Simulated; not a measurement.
Crystal: MnAu.

```xyz
2
Lattice="3.1887 0.0000 0.0000 0.0000 3.1887 0.0000 0.0000 0.0000 3.3099" Properties=species:S:1:pos:R:3 pbc="T T T"
Au    0.0000    0.0000    0.0000
Mn    1.5944    1.5944    1.6549
```

The cell comes from a database or a generator and needn't be the stable form of this composition.

Base run:

```yaml
Program: an electronic-structure code
Functional: PBE
Potentials_or_basis: built-in PAW
Cutoff: "420 eV (not typed: the program's choice for these potentials)"
k_mesh: 7 × 7 × 7
Occupations: fermi-dirac, width 0.05 eV
Spin: collinear spin, ferromagnetic start
Starting_moments: "[0.0, 4.0] μB"
Fixed_moment: 4 μB
```

Its results: pressure -2.5 GPa; site moments Au +0.07; Mn +3.88 μB.

Question: The run is repeated on the same cell with these changes: fixed moment from 4 μB to 1 μB; moments at the start from [0.0, 4.0] to [0.0, 1.0]. What comes out?

Answer: Pressure -16.1 GPa; site moments Au -0.03; Mn +1.07 μB.

Caveats: the total moment is fixed, so each spin has its own Fermi level; the thresholds are loose for stress.

Of two timed runs behind this (PBE single point; inputs of 2 atoms), the shorter took 2.3 s of wall time and the longer 3.8 s, on 2 threads of Arm Neoverse V2. The hosts were shared, so the times are rough. The program was a development build.
